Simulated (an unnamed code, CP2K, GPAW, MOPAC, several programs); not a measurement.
**Ba2MgWO6 (Fm-3m) from semi-empirical methods to plane-wave DFT**

A 10-atom cell of Ba2MgWO6 started from a crystallographic database, relaxed with r2SCAN in the unnamed code, was computed with several methods. The symmetry is Fm-3m (No. 225, cubic); a = 8.113 Å in the conventional setting, 13.35 Å³ an atom. Around Ba lie 12 O at 2.87 Å; around Mg lie 6 O at 2.13 Å; around W lie 6 O at 1.93 Å; around O lie 1 W at 1.93 Å and 1 Mg at 2.13 Å and 4 Ba at 2.87 Å. The values are computed, spin-unpolarised, and not measurements.

```yaml
crystal:
  lattice:
    - [0.00000, 4.05646, 4.05646]
    - [4.05646, 0.00000, 4.05646]
    - [4.05646, 4.05646, 0.00000]
  atoms:
    - { symbol: Ba, position: [0.25000, 0.25000, 0.25000] }
    - { symbol: Ba, position: [0.75000, 0.75000, 0.75000] }
    - { symbol: Mg, position: [0.00000, 0.00000, 0.00000] }
    - { symbol: W, position: [0.50000, 0.50000, 0.50000] }
    - { symbol: O, position: [0.73802, 0.26198, 0.26198] }
    - { symbol: O, position: [0.26198, 0.73802, 0.26198] }
    - { symbol: O, position: [0.26198, 0.73802, 0.73802] }
    - { symbol: O, position: [0.73802, 0.26198, 0.73802] }
    - { symbol: O, position: [0.26198, 0.26198, 0.73802] }
    - { symbol: O, position: [0.73802, 0.73802, 0.26198] }
```

Gaps and times are for a single point on this cell; volume and bulk modulus come from each method's own relaxation or energy curve at fixed shape, which is too stiff where a cell has free coordinates or axes. Times are rough, from shared hosts (Arm Neoverse V1), and each method has its own mesh and cell size. A double dagger marks a value from a curve with shape and coordinates held. PM6 (MOPAC), PM7 (MOPAC) treat a cluster of cells at its zone centre, which samples few k points: where these miss a band edge, the gap comes out too large for that reason alone. Gaps from k meshes are read at a limited set of points (mesh, symmetry points, PBE's band edges), so each method's own least gap may be somewhat smaller. xTB and the PM methods were fitted mostly to molecules, and can miss a solid's gap by electronvolts. Minimal bases can be far off for gaps. GLLB-SC's gap includes the derivative discontinuity. d marks a direct gap, i an indirect one (no mark: not told apart), a dash a value that wasn't computed or didn't pass its checks.

| method | kind | gap (eV) | own volume (Å³/atom) | bulk modulus (GPa) | atoms computed | processor time |
| --- | --- | --- | --- | --- | --- | --- |
| light PBE (260 eV, its own mesh) | light plane-wave | 2.92 i | – | – | 10 | 2.1 s |
| PBE | semilocal | 2.99 i | 13.65 | 157‡ | 10 | 9.4 s |
| PM6 (MOPAC) | semi-empirical | 3.75 | – | – | 40 | – |
| PM7 (MOPAC) | semi-empirical | 3.10 | – | – | 40 | – |
| r2SCAN | semilocal | 3.33 i | 13.35 | 175‡ | 10 | 21 s |
| PBE/SZV (CP2K) | small basis | 2.23 i | – | – | 10 | – |
| PBE/DZVP (CP2K) | small basis | 2.97 i | 13.70‡ | 156‡ | 10 | – |
| GLLB-SC (GPAW) | model potential | 5.07 | – | – | 10 | – |

Against r2SCAN (3.33 eV) the nearest gap at the points sampled is that of PM7 (MOPAC) (-0.23 eV) and the farthest that of GLLB-SC (GPAW) (+1.74 eV). r2SCAN is only a yardstick of convenience: semilocal gaps usually lie below measured ones, which GLLB-SC and hybrids aim to mend.

Volumes against r2SCAN's: PBE +2.3 %.

Runs without a result: GFN1-xTB (tblite) (single point), GFN2-xTB (tblite) (single point).

Spin-orbit coupling is left out, which matters wherever the heavy atoms make up the band edges.
